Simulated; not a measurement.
Ta2N:

```
Ta N
1.0
     3.11286    0.00000    0.00000
    -1.55643    2.69582    0.00000
     0.00000    0.00000    4.86984
Ta N
2 1
Cartesian
  0.0000 1.7972 1.2404
  1.5564 0.8986 3.6294
  0.0000 0.0000 0.0000
```

The cell comes from a database or a generator and needn't be the stable form of this composition.

Base run:

| Item | Value |
| --- | --- |
| Program | unnamed code |
| Functional | PBEsol |
| Potentials or basis | all-electron LAPW, scalar-relativistic |
| Cutoff | 337 eV |
| Density cutoff | 1347 eV |
| Basis error allowed | 0.002 eV/atom |
| k mesh | 10 × 10 × 6 |
| Occupations | fermi-dirac, width 0.05 eV |
| Spin | no spin polarisation |

Its results: pressure -9.1 GPa; largest force 0.296 eV/Å.

Q: After a change of settings the same cell gave: pressure -1.2 GPa; largest force 0.012 eV/Å. Which change was it?
A. functional from PBEsol to r2SCAN
B. functional from PBEsol to PBE
C. potentials or basis from all-electron LAPW, scalar-relativistic to all-electron PAW datasets made for the crystal
D. basis error allowed from 0.002 eV/atom to 0.001 eV/atom

A: B.

PBE binds less tightly than PBEsol, so the same cell stands under more pressure.

Not every run made on this cell is shown here.

Run times: 8 timed runs behind this (inputs of 3 atoms) took 11 to 47 s of wall time each (median 36 s), on 2 threads of various Arm Neoverse and Intel Xeon processors. Among them: PBEsol single point (2 runs), 11 to 17 s each; r2SCAN band structure, 47 s. The times give a sense of scale, and aren't a controlled comparison. The hosts were shared, so the times are rough. The program was a development build.
